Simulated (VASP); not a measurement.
## Ca3AsCl3 under changes of volume

One of the cells (27.791 Å³/atom); the others are scaled copies at fixed shape and fractional positions:

```
CELL_PARAMETERS angstrom
5.79430 0.00000 0.00000
0.00000 5.79430 0.00000
0.00000 0.00000 5.79430
ATOMIC_POSITIONS crystal
As 0.00000 0.00000 0.00000
Ca 0.00000 0.00000 0.50000
Ca 0.00000 0.50000 0.00000
Ca 0.50000 0.00000 0.00000
Cl 0.00000 0.50000 0.50000
Cl 0.50000 0.50000 0.00000
Cl 0.50000 0.00000 0.50000
```

The cell comes from a database or a generator and needn't be the stable form of this composition.

```yaml
Program: VASP 6.6.1
Functional: PBE
Potentials_or_basis: VASP PAW PBE potentials, release 64 (As, Ca_sv, Cl)
Cutoff: 520 eV
k_mesh: 5 × 5 × 5
Occupations: fermi-dirac, width 0.05 eV
Spin: no spin polarisation
```

```csv
volume (Å³/atom),energy over the lowest point (meV/atom),pressure (GPa),gap on the mesh (eV)
25.611,20.56,3.4,1.67
26.156,10.72,2.3,1.72
26.701,?,?,?
27.791,0.00,-0.2,1.85
28.336,1.71,-0.9,1.89
28.881,5.64,-1.5,1.92
```

What does the run at 26.701 Å³/atom give?

Energy over the lowest point 4.23 meV/atom; pressure 1.4 GPa; gap on the mesh 1.77 eV.

Worked out: A Birch-Murnaghan fit of order 3 (a polynomial in V^(-2/3)) to the other rows has its minimum at 27.68 Å³/atom with B0 = V·E''(V) = 37 GPa and B' = 4.2. It gives 4.23 meV/atom at 26.701 Å³/atom, against the run's 4.23, and -dE/dV = 1.5 GPa, against 1.4. A straight line through the other rows of the gap, of slope 2.1 eV per unit of ln V (its deformation potential), gives 1.76 eV, against the run's 1.77.

Energies are extrapolated to zero smearing.

Caveats: an odd mesh through Γ misses points on the zone boundary, where band edges often lie. Spin-orbit coupling on As is left out.

Cost: 6 timed runs behind this (PBE equation of state; inputs of 7 atoms) took 32 to 41 s of wall time each (median 37 s), on one MPI rank of Intel Xeon 6975P-C (Granite Rapids). Launch command: `mpirun -np 1 vasp_std > vasp.out`. The hosts were shared with other jobs.
